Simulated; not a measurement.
## Epitaxial strain in Y: moduli and critical thickness

All numbers below come from an electronic-structure code, DFT PBE, scalar-relativistic, plane waves, PAW. (420 eV cutoff, 14×14×10 k-mesh, Gaussian smearing of 0.10 eV, no spin polarisation)

Reference structure (relaxed):

```
Y
1.0
     2.53158    2.53158    0.00000
    -2.53158    2.53158    0.00000
     0.00000    0.00000    5.06316
Y
2
Direct
  0.00000 0.00000 0.00000
  0.50000 0.50000 0.50000
```

The a-b plane is strained alike in both directions, as on a substrate, while c and the atoms relax within the symmetry that the strain leaves. Stress is positive in compression; energies are free energies at the smearing used, per atom. In a metal the modulus and the response of c depend on the k mesh and the smearing, and in simple metals such as Al they can be off by tens of per cent.

```csv
strain (%),c (Å),σ in plane (GPa),ΔE (meV/atom)
-3.0,5.2133,1.91,11.02
-2.0,5.1636,1.22,4.71
-1.0,5.1132,0.57,1.10
+0.0,5.0632,-0.03,0.00
+1.0,5.0082,-0.56,1.19
+2.0,4.9542,-1.06,4.50
+3.0,4.8982,-1.50,9.71
```

Q: Get the biaxial modulus twice, from the stresses and from the energies of the innermost pair.

A: From stress: M = −Δσ/Δε = (0.57 − (-0.56)) / 0.020 = 57 GPa. Two in-plane directions each store σε/2, so the energy density is Mε²: M = (mean ΔE)/(V ε²) = 1.15 meV / (32.449 Å³ × 0.010²) × 0.16022 GPa Å³/meV = 57 GPa. The two agree.

Q: How well does Mε², with M from the stresses, predict the outermost points?

A: 10.3 meV predicted against 11.0 computed at -3.0 %; 10.3 meV predicted against 9.7 computed at +3.0 %. Compression costs more than stretching, the usual sign of bonds that stiffen as they shorten.

Q: How does c respond, and up to what thickness can a film with 1 % or 2 % misfit stay coherent on a thick substrate?

A: c answers with ε_c = −1.04 ε. In an isotropic solid that ratio is 2ν/(1 − ν), so ν = r/(2 + r) = 0.34. A film of thickness h stores Mε²h per area, 5.7 mJ/m² per nm at 1 %. The Matthews–Blakeslee balance for pure edge misfit dislocations, h = b/(8πf(1 + ν)) × (ln(h/b) + 1), with b taken as the in-plane vector a = 3.58 Å, solved by iteration, gives 3.5 nm at f = 1 % and 1.2 nm at 2 %. This is an isotropic estimate in which the moduli cancel; the real Burgers vector, glide system, anisotropy and slow kinetics can shift it by a factor of a few, mostly upward.

This fcc form isn't the element's structure at ambient conditions.

Wall time of the runs with 2 atoms in the input, where recorded: PBE single point, 13 s; PBE cell relaxation (6 runs), 59 to 76 s each. They ran on one thread (processor not recorded). Launch command: `dft run input.yaml --threads 1 --pin off --max-ram 1331MiB --backend cpu --events-out ev --progress --plain --runs-dir out`. The times give a sense of scale, and aren't a controlled comparison. The program was a development build.
